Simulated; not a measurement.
Crystal: NbRh.

```
Rh Nb
1.0
     2.84200    0.00000    0.00000
     0.00000    2.84200    0.00000
     0.00000    0.00000    3.80900
Rh Nb
1 1
Direct
  0.50000 0.50000 0.50000
  0.00000 0.00000 0.00000
```

```yaml
Program: an electronic-structure code
Task: relaxation of cell and atoms
Functional: PBEsol
Potentials_or_basis: built-in PAW
Cutoff: "420 eV (not typed: the program's choice for these potentials)"
k_mesh: 9 × 9 × 7
Occupations: fermi-dirac, width 0.05 eV
Spin: no spin polarisation
```

At the start: volume 15.38 Å³/atom.

**Question.** Where does the relaxation end?

**Answer.** It ends after 5 steps and the volume is 15.30 Å³/atom (-0.5 %); space group P4/mmm (No. 123, to 0.05 Å).

Step by step:
| step | energy change (eV) | largest force (eV/Å) | volume (Å³) |
| --- | --- | --- | --- |
| 1 | 0.0000 | 0.0000 | 30.77 |
| 2 | -0.0042 | 0.0000 | 30.64 |
| 3 | -0.0042 | 0.0000 | 30.58 |
| 4 | -0.0043 | 0.0000 | 30.60 |
| 5 | -0.0042 | 0.0000 | 30.60 |

Final structure:
```xyz
2
Lattice="2.8220 0.0000 0.0000 0.0000 2.8220 0.0000 0.0000 0.0000 3.8429" Properties=species:S:1:pos:R:3 pbc="T T T"
Rh    1.4110    1.4110    1.9214
Nb    0.0000    0.0000    0.0000
```

Caveat: the plane-wave basis is chosen anew once the cell has moved, so the energies of steps on either side of that aren't comparable; the PAW data sets come from PBE, with cores solved anew for the run's functional, which leaves a small shift of forces and pressure.

The PBEsol cell relaxation behind this (2 atoms in its input) took 7.5 s of wall time on 2 threads of Arm Neoverse V1, with a peak memory of 0.33 GiB. Command: `dft run input.yaml --threads 2 --pin off --max-ram 5632MiB --backend cpu --events-out ev --progress --plain --runs-dir out`. The host was shared, and the program was a development build.
